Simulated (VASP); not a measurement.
ScAl, 2 atoms in the cell. Symmetry: Pm-3m, No. 221, cubic system. Conventional cell: a = 3.370 Å, b = 3.370 Å, c = 3.370 Å, α = 90.00°, β = 90.00°, γ = 90.00°. Sc (site symmetry m-3m) is surrounded by 8 Al at 2.92 Å. Al (site symmetry m-3m) is surrounded by 8 Sc at 2.92 Å. The cell comes from a database or a generator and needn't be the stable form of this composition.

* Program: VASP 6.6.1
* Task: relaxation of cell and atoms
* Functional: PBE
* Potentials or basis: VASP PAW PBE potentials, release 64 (Sc_sv, Al)
* Cutoff: 600 eV
* k mesh: 16 × 16 × 16
* Occupations: gaussian, width 0.1 eV
* Spin: no spin polarisation
* Dipole correction: no
* Further INCAR settings: ALGO = Normal; EDIFF = 1e-07; IBRION = 2; EDIFFG = -0.01; NSW = 100; ISIF = 3

Potentials or basis: VASP PAW PBE potentials, release 64 (Sc_sv, Al).

Run with:

```console
$ cat potpaw_PBE.64/Sc_sv/POTCAR potpaw_PBE.64/Al/POTCAR > POTCAR
$ mpirun -np 1 vasp_std > vasp.out
```

Hardware: 1 thread of Intel(R) Xeon(R) Platinum 8488C (Sapphire Rapids), on a shared host.

Problem. How long does it take, and how much memory?

Solution. Wall time 88 s on 1 thread of Intel(R) Xeon(R) Platinum 8488C (Sapphire Rapids), with other jobs on the host, peak memory 0.23 GiB. Counts: scf iterations 29, k points 165, ion steps 3.
